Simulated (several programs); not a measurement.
**What each method gives for Ga2AsP (R3m)**

Ga2AsP (R3m) from a database of computed structures, relaxed with r2SCAN in the unnamed code, was computed with several methods. The symmetry is R3m (No. 160, trigonal); conventional cell a = 3.930 Å, c = 19.260 Å, 21.47 Å³ an atom. Around Ga lie 3 P at 2.39 Å and 1 As at 2.45 Å; around Ga lie 1 P at 2.36 Å and 3 As at 2.42 Å; around P lie 4 Ga at 2.36–2.39 Å; around As lie 4 Ga at 2.42–2.45 Å. Calculated for a static, non-magnetic cell.

```
Ga P As
1.0
     1.96493    1.13445    6.41996
    -1.96493    1.13445    6.41996
     0.00000   -2.26890    6.41996
Ga P As
2 1 1
Direct
  0.99761 0.99761 0.99761
  0.50246 0.50246 0.50246
  0.62505 0.62505 0.62505
  0.12488 0.12488 0.12488
```

Gaps and times are for a single point on this cell; volume and bulk modulus come from each method's own relaxation or energy curve at fixed shape, which is too stiff where a cell has free coordinates or axes. Times are rough, from shared hosts (Arm Neoverse V1; Arm Neoverse V2; Intel Xeon Platinum 8488C). A double dagger marks a value from a curve with shape and coordinates held. PM6 (MOPAC), PM7 (MOPAC), GFN1-xTB (tblite), GFN2-xTB (tblite) treat a cluster of cells at its zone centre, which samples few k points: where these miss a band edge, the gap comes out too large for that reason alone. Gaps from k meshes are read at a limited set of points (mesh, symmetry points, PBE's band edges), so each method's own least gap may be somewhat smaller. xTB and the PM methods were fitted mostly to molecules, and can miss a solid's gap by electronvolts. Minimal bases can be far off for gaps. Times of the plane-wave ladder aren't listed, since it ran on unlike processors and cards. GLLB-SC's gap includes the derivative discontinuity. G0W0 is at finite bands, cutoff and mesh. d marks a direct gap, i an indirect one (no mark: not told apart), a dash a value that wasn't computed or didn't pass its checks.

```csv
method,kind,gap (eV),own volume (Å³/atom),bulk modulus (GPa),atoms computed,processor time
PBEsol,semilocal,–,21.34,–,4,–
light PBE (260 eV and a coarse mesh),light plane-wave,1.00 d,–,–,4,3.1 s
GFN1-xTB (tblite),tight binding,0.48,–,–,cluster,–
PBE/single zeta (GPAW),small basis,1.04 d,–,–,4,–
LDA,semilocal,0.80 d,–,–,4,–
GFN2-xTB (tblite),tight binding,2.22,–,–,cluster,–
PBE,semilocal,1.00 d,22.24,69‡,4,–
PM7 (MOPAC),semi-empirical,5.77,–,–,cluster,–
PM6 (MOPAC),semi-empirical,3.80,–,–,cluster,–
PBE/SZV (CP2K),small basis,1.32 d,–,–,4,–
r2SCAN,semilocal,1.46 d,21.47,80‡,4,–
PBE/DZVP (CP2K),small basis,0.95 d,–,–,4,–
GLLB-SC (GPAW),model potential,1.78,–,–,4,–
PBE+SOC,semilocal,0.91 d,–,–,4,–
G0W0@PBE (140 eV screening cutoff),many-body,1.79,–,–,4,–
G0W0@LDA (140 eV screening cutoff),many-body,1.68,–,–,4,–
G0W0@r2SCAN (210 eV screening cutoff),many-body,1.89,–,–,4,–
```

Against r2SCAN (1.46 eV) and with closed or daggered gaps left aside, the nearest gap at the points sampled is that of PBE/SZV (CP2K) (-0.14 eV) and the farthest that of PM7 (MOPAC) (+4.31 eV). r2SCAN is only a yardstick of convenience: semilocal gaps usually lie below measured ones, which GLLB-SC and hybrids aim to mend.

Volumes against r2SCAN's: PBEsol -0.6 %, PBE +3.6 %.

Only the rows marked +SOC include spin-orbit coupling.
